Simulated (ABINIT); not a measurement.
Runs of ABINIT 10.8.3 (patched build) on ZrO2. The structure is cubic, space group Fm-3m (No. 225). Conventional cell: a = 5.090 Å, b = 5.090 Å, c = 5.090 Å, α = 90.00°, β = 90.00°, γ = 90.00°. Around Zr (site symmetry m-3m) lie 8 O at 2.20 Å. O (site symmetry -43m) is surrounded by 4 Zr at 2.20 Å. Measurements of this composition are mostly on another form, of space group No. 14.

```tsv
task	level	potentials or basis	k mesh	cutoff (eV)	fine-grid cutoff	mesh quality	gap on the mesh (eV)	pressure (GPa)
single point	PBEsol	JTH PAW PBE v2.0	5 × 5 × 5	626	1224.51 eV	coarse	3.48	-4.3
single point	PBEsol	JTH PAW PBE v2.0	4 × 4 × 4	626	1224.51 eV	coarse	3.28	-4.3
band structure	PBEsol	PseudoDojo NC SR PBEsol v0.4 stringent	9 × 9 × 9	1252	-	not flagged	3.34	(a)
band structure	HCTH407	JTH PAW PBE v2.0	9 × 9 × 9	626	1224.51 eV	not flagged	3.48	2.1
single point	LDA	JTH PAW LDA v2.0	7 × 7 × 7	626	1224.51 eV	not flagged	3.33	(b)
```

Alike in all rows: no spin polarisation; cell as given; smearing fermi-dirac 0.05 eV.

Q: Fill in the values left out.

A: (a) -3.9; (b) -10.1.

Caveats: some runs use coarse meshes; the PAW data sets were made with another functional, which shifts forces and pressure a little (some runs); an odd mesh through Γ misses points on the zone boundary, where band edges often lie (some runs).

A k mesh can miss the band edges, and the runs leave out spin-orbit coupling on Zr.

Wall-clock times with 3 atoms in the input: LDA single point, 14 s; PBEsol single point (2 runs), 15 s each; HCTH407 band structure, 82 s; PBEsol band structure, 4.4 min. They ran on one thread of Arm Neoverse V1. Launch command: `abinit run.abi > log 2>&1`. Each time covers all that its run computed. The hosts were shared, so the times are rough.
